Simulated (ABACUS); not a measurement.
MgSe in ABACUS: the effect of functional

Crystal: MgSe.

```xyz
2
Lattice="0.0000 3.0272 3.0272 3.0272 0.0000 3.0272 3.0272 3.0272 0.0000" Properties=species:S:1:pos:R:3 pbc="T T T"
Se    4.5407    4.5407    4.5407
Mg    0.0000    0.0000    0.0000
```

The cell comes from a database or a generator and needn't be the stable form of this composition.

The cell isn't the ideal one: volume scaled by 1.06.

Alike in all runs:

| Property | Result |
| --- | --- |
| Program | ABACUS 3.10.1 |
| Task | equation of state |
| Potentials or basis | SG15 ONCV 1.2 PBE |
| Cutoff | 1184 eV |
| Density cutoff | 4735 eV |
| Basis | plane waves |
| k mesh | 6 × 6 × 6 |
| Occupations | fermi-dirac, width 0.05 eV |
| Spin | no spin polarisation |

One run gave: gap on the mesh 2.10 eV; pressure -3.3 GPa. Which functional did it use?
A. LDA
B. SCAN
C. TPSS
D. PBEsol

A.

```tsv
functional	gap on the mesh (eV)	pressure (GPa)
LDA	2.10	-3.3
PBEsol	2.24	-2.0
TPSS	2.66	-1.3
SCAN	2.98	-2.4
```

Caveats: the potentials were made for another functional, which shifts forces and pressure.

Wall times with 2 atoms in the input: LDA equation of state, 13 s; PBEsol equation of state, 13 s; SCAN equation of state, 42 s; TPSS equation of state, 49 s. They ran on 4 MPI ranks of Intel Xeon Platinum 8375C (Ice Lake). The times give a sense of scale, and aren't a controlled comparison. The hosts were shared with other jobs, which can slow a run.
